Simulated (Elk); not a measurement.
NiO:

```xyz
2
Lattice="0.0000 2.0859 2.0859 2.0859 0.0000 2.0859 2.0859 2.0859 0.0000" Properties=species:S:1:pos:R:3 pbc="T T T"
Ni    0.0000    0.0000    0.0000
O     2.0859    2.0859    2.0859
```

Base run:

- Program: Elk 11.2.3 (patched build)
- Functional: LDA
- Potentials or basis: APW+lo
- rgkmax: 8
- k mesh: 11 × 11 × 11
- Occupations: fermi-dirac, width 0.05 eV
- Spin: collinear spin, ferromagnetic start
- Seed fields in the spheres: [1.0, 0.0] a.u.

Its results: net moment 0.29 μB per cell; site moments Ni +0.25; O +0.04 μB.

**Question.** The run is repeated on the same cell with these changes: functional from LDA to PBE. What comes out?

**Answer.** Net moment -1.71 μB per cell; site moments Ni -1.42; O -0.26 μB.

Caveats: no other magnetic states were tried; some core charge leaks from the spheres; the moments came out against the seed fields (some runs); their overall sign has no meaning (some runs); a cell with one magnetic atom can't hold antiferromagnetic order, which such compounds often take (some runs).

Wall time of the runs with 2 atoms in the input: LDA band structure, 70 s; PBE band structure, 3.7 min. They ran on 4 threads of Intel Xeon Platinum 8488C (Sapphire Rapids). Launch command: `OMP_NUM_THREADS=4 elk`. This isn't a like-for-like benchmark. The hosts were shared with other jobs, which can slow a run.
